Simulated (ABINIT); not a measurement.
**TaC: equation of state with LDA**

Crystal: TaC.

```xyz
2
Lattice="0.0000 2.2230 2.2230 2.2230 0.0000 2.2230 2.2230 2.2230 0.0000" Properties=species:S:1:pos:R:3 pbc="T T T"
Ta    0.0000    0.0000    0.0000
C     2.2230    2.2230    2.2230
```

```yaml
Program: ABINIT 10.8.3 (patched build)
Task: equation of state
Functional: LDA
Potentials_or_basis: JTH PAW LDA v2.0
Cutoff: 544 eV
k_mesh: 10 × 10 × 10
Occupations: fermi-dirac, width 0.05 eV
Spin: no spin polarisation
Fine-grid_cutoff: 1088.46 eV
```

```json
{"Equilibrium volume": "10.73 Å³/atom", "Bulk modulus": "358 GPa", "Pressure derivative of the bulk modulus": "4.2"}
```

Energy against volume, from the lowest point:
```
volume (Å³/atom)  energy (meV/atom)
          10.326              18.30
          10.546               3.64
          10.766               0.00
          10.985               6.28
          11.205              21.47
          11.425              44.69
          11.645              75.13
```

Run time: 67 s on 1 thread of Arm Neoverse V1, on a shared host, peak memory 0.12 GiB.

Caveat: pressures at fixed basis lie under the slope of the energies. Zero-point motion and thermal expansion aren't in these numbers.
